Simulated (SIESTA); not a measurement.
InAs, 4 atoms in the cell. Symmetry: P6_3mc, No. 186, hexagonal system. Conventional cell: a = 4.311 Å, b = 4.311 Å, c = 7.089 Å, α = 90.00°, β = 90.00°, γ = 120.00°. Around In (site symmetry 3m) lie 4 As at 2.64 to 2.65 Å. As (site symmetry 3m) has 4 In at 2.64 to 2.65 Å as nearest neighbours. Measurements of this composition are mostly on another form, of space group No. 216.

```yaml
Program: SIESTA 5.4.2
Task: equation of state
Functional: PBE
Dispersion: D3(BJ)
Potentials_or_basis: PseudoDojo 0.4 standard (PBE files)
Basis: DZP (energy shift 0.002 Ry; radii capped at 9.5 bohr)
Grid_cutoff: 500 Ry
Energy_shift: 0.002 Ry
k_mesh: 7 × 7 × 4
Occupations: fermi-dirac, width 0.05 eV
Spin: no spin polarisation
Dispersion_by: outside library
```

Potentials or basis: PseudoDojo 0.4 standard (PBE files), DZP (energy shift 0.002 Ry; radii capped at 9.5 bohr).

Run with:

```bash
$ python run.py
```

Hardware: 1 thread of Arm Neoverse V2 (shared host).

Problem. Estimate the wall time of this run.

Solution. Wall time 6 min on 1 thread of Arm Neoverse V2, on a shared host, peak memory 0.39 GiB. Counts: scf iterations 6.
